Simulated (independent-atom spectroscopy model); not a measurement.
Electron backscattering and penetration of NaCSN

Material: NaCSN, density 1.739 g/cm³ (from a cell in the Crystallography Open Database). Monte Carlo simulation with 6000 electron tracks, free-atom Dirac elastic cross sections and the Joy-Luo stopping power; no straggling, secondaries or channelling.

Beam tilt 0° from the normal.

```
beam (keV)  backscatter coefficient  mean exit energy / beam energy  depth holding 99 % of tracks (nm)  median deposition depth (nm)  radius holding 90 % of exits (nm)
         2                     0.14                            0.62                                110                            40                                 59
         7                     0.13                            0.60                                810                           310                                490
        20                     0.12                            0.59                               5000                          2000                               3100
```

Run: 0.80 s of CPU time on 1 thread of Intel(R) Xeon(R) Processor @ 2.60GHz (shared host), peak memory 0.87 GiB.
